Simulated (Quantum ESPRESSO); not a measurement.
Runs of Quantum ESPRESSO 7.5 on AlAs. It takes space group F-43m (No. 216, cubic). Conventional cell: a = 5.661 Å, b = 5.661 Å, c = 5.661 Å, α = 90.00°, β = 90.00°, γ = 90.00°. Around As (site symmetry -43m) lie 4 Al at 2.45 Å. Al (site symmetry -43m) is surrounded by 4 As at 2.45 Å. 

```csv
level,potentials or basis,cell,cutoff (eV),rVV10 parameter b,gap on the mesh (eV),pressure (GPa)
revPBE,PseudoDojo 0.4.1 SR PBE standard,relaxed to 0.3 kbar,1143,-,(b),0.0
PBE,SSSP 1.3 efficiency PBE,relaxed to 2 GPa,857,-,1.44,2.0
revPBE+D3,PseudoDojo 0.4.1 SR PBE standard,relaxed to 0.3 kbar,1143,-,(a),0.0
revPBE+D2,PseudoDojo 0.4.1 SR PBE standard,relaxed to 0.3 kbar,1143,-,1.43,0.0
PBE,SSSP 1.3 efficiency PBE,relaxed to 20 GPa,857,-,1.10,20.0
PBE,SSSP 1.3 efficiency PBE,relaxed to 30 GPa,857,-,0.94,30.0
revPBE+rVV10,PseudoDojo 0.4.1 SR PBE standard,relaxed to 0.3 kbar,1143,6.3,1.40,0.0
PBE,SSSP 1.3 efficiency PBE,relaxed to 0.3 kbar,857,-,1.49,0.0
```

Alike in all rows: task relaxation of cell and atoms; no spin polarisation; k mesh 8 × 8 × 8; smearing fermi-dirac 0.05 eV.

Q: Fill in the values left out.

A: (a) 1.51; (b) 1.57.

Caveats: the potentials were made for another functional, which shifts forces and pressure (some runs); rVV10's parameter b was fitted to another functional (some runs).

A k mesh can miss the band edges, and the runs leave out spin-orbit coupling on As.

The runs don't all hold the same shells in valence.

Run times: 8 timed runs behind this (inputs of 2 atoms) took 62 s to 2.3 min of wall time each (median 96 s), on one thread of Arm Neoverse V2. Among them: PBE cell relaxation (4 runs), 62 to 77 s each; revPBE+D3 cell relaxation, 1.9 min; revPBE+D2 cell relaxation, 1.9 min; revPBE cell relaxation, 2.2 min. Launch command: `OMP_NUM_THREADS=1 pw.x -in pw.in > pw.out`. This isn't a like-for-like benchmark. The hosts were shared, so the times are rough.
